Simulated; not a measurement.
An input for the program (LiBr):

Contents of run.py:

```python
import json

import ase.io
import numpy as np
from ase.calculators.calculator import CalculationFailed, Calculator
from ase.stress import full_3x3_to_voigt_6_stress
from ase.units import GPa

import dft as az

class DftCalculator(Calculator):
    implemented_properties = ["energy", "free_energy", "forces", "stress", "magmom"]

    def calculate(self, atoms, properties, system_changes):
        super().calculate(atoms, properties, system_changes)
        structure = atoms.copy()
        structure.set_constraint()
        structure.set_momenta(None)
        structure.set_masses(None)
        outcome = (
            az.Crystal.from_ase(structure)
            .calculation()
            .basis(xc_grid=2)
            .kpoints(6, 6, 6)
            .functional("b3lyp", dispersion="d3bj")
            .pseudopotentials(kind="nc", source="spms")
            .scf(tolerance=2e-10)
            .occupations(method="cold", width=0.025)
            .forces()
            .stress()
            .spin("collinear", soc=True)
            .run(threads=2)
        )
        if not outcome.report["converged"]:
            raise CalculationFailed("SCF not converged")
        report = outcome.report
        self.results = {
            "free_energy": report["lagrangian_ev"],
            "energy": report["lagrangian_ev"],
            "forces": np.array(report["forces_ev_ang"]),
            "stress": -GPa * full_3x3_to_voigt_6_stress(report["stress_gpa"]),
            "magmom": report["magnetization_mub"],
        }

np.set_printoptions(precision=5, suppress=True, linewidth=110)
atoms = ase.io.read("POSCAR", format="vasp")
atoms.calc = DftCalculator()
print(f"free energy {atoms.get_potential_energy():.6f} eV")
print("forces (eV/A)", atoms.get_forces(), sep="\n")
print("stress (GPa, Voigt, tension positive)", atoms.get_stress() / GPa, sep="\n")
print(f"moment {atoms.get_magnetic_moment():.4f} muB")
```

Contents of POSCAR:

```
LiBr
1.0
    0.0000000000      2.5534772650      2.5534772650
    2.5534772650      0.0000000000      2.5534772650
    2.5534772650      2.5534772650      0.0000000000
Br Li
1 1
Direct
    0.5000000000      0.5000000000      0.5000000000
    0.0000000000      0.0000000000      0.0000000000
```

Potentials or basis: SPMS NC.

Launch:

```sh
$ python run.py
```

What does the program do with it?

The run stopped without a result. It printed:

Output:

```text
Traceback (most recent call last):
  File "run.py", line 50, in <module>
  File "run.py", line 32, in calculate
  [frames inside libraries left out]
dft.errors.InputError: .spin('collinear', soc=True): soc=True belongs to the noncollinear treatment, not to the collinear one; write .spin('noncollinear', soc=True)
```

Time and hardware: the B3LYP+D3(BJ) single point behind this (2 atoms in its input) lasted 0.88 s of wall time on 2 threads of Arm Neoverse V1. The host was shared with other jobs. The program was a development build.
